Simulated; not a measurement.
MoSe2:

```
CELL_PARAMETERS angstrom
3.28800 0.00000 0.00000
-1.64400 2.84749 0.00000
0.00000 0.00000 12.90000
ATOMIC_POSITIONS crystal
Mo 0.66667 0.33333 0.75000
Mo 0.33333 0.66667 0.25000
Se 0.66667 0.33333 0.37500
Se 0.33333 0.66667 0.87500
Se 0.66667 0.33333 0.12500
Se 0.33333 0.66667 0.62500
```

```yaml
Program: an electronic-structure code
Task: single point
Functional: PBE
Potentials_or_basis: all-electron LAPW, scalar-relativistic
Cutoff: 296 eV (chosen from the basis error)
Basis_error_allowed: 0.001 eV/atom
k_mesh: 9 × 9 × 2
Occupations: fermi-dirac, width 0.05 eV
Spin: no spin polarisation
```

On this cell: pressure 8.0 GPa; largest force 1.102 eV/Å; band gap on the k mesh 0.89 eV, indirect (least direct gap 1.38 eV).

The same run follows on a disturbed copy (atoms moved at random, drawn with an rms of 0.05 Å):

```xyz
6
Lattice="3.2880 0.0000 0.0000 -1.6440 2.8475 0.0000 0.0000 0.0000 12.9000" Properties=species:S:1:pos:R:3 pbc="T T T"
Mo    1.6422    0.9353    9.6935
Mo    0.0170    1.9266    3.2652
Se    1.6152    0.9440    4.8385
Se    0.0325    1.8818   11.2909
Se    1.6262    0.9181    1.6290
Se    0.0378    1.8856    8.0591
```

Problem. What changes?

Solution. The energy moves by +14.1 meV/atom; pressure 8.4 GPa; largest force 1.888 eV/Å; band gap on the k mesh 0.85 eV, indirect (least direct gap 1.35 eV).

Forces in eV/Å, atoms in the order of the input:
```
Mo   0.726 -0.024 -0.546
Mo  -0.799 -0.927 -0.959
Se   0.485  0.359  1.789
Se  -0.357  0.030  1.337
Se   0.321  0.564 -0.840
Se  -0.375 -0.002 -0.781
```

Stress tensor (GPa, compression positive):
```
 5.98 -0.99  0.36
-0.99  7.08 -0.39
 0.36 -0.39 12.28
```

Caveats: an odd mesh through Γ misses points on the zone boundary, where band edges often lie; the cell's inner coordinates are idealised or old, which leaves forces on the atoms; this functional lacks dispersion, which binds the layers, so the pressure and a relaxed spacing across them are unreliable (some runs).

The runs don't all hold the same shells in valence.

Run times: of two timed runs behind this (PBE single point; inputs of 6 atoms), the shorter took 39 s of wall time and the longer 4.8 min, on 4 threads of Intel Xeon at 2.5 GHz (Skylake/Cascade Lake). Launch command: `dft run input.yaml --threads 4 --pin off --max-ram 12288MiB --backend cpu --events-out ev --progress --plain --runs-dir out`. The hosts were shared with other jobs. The program was a development build.
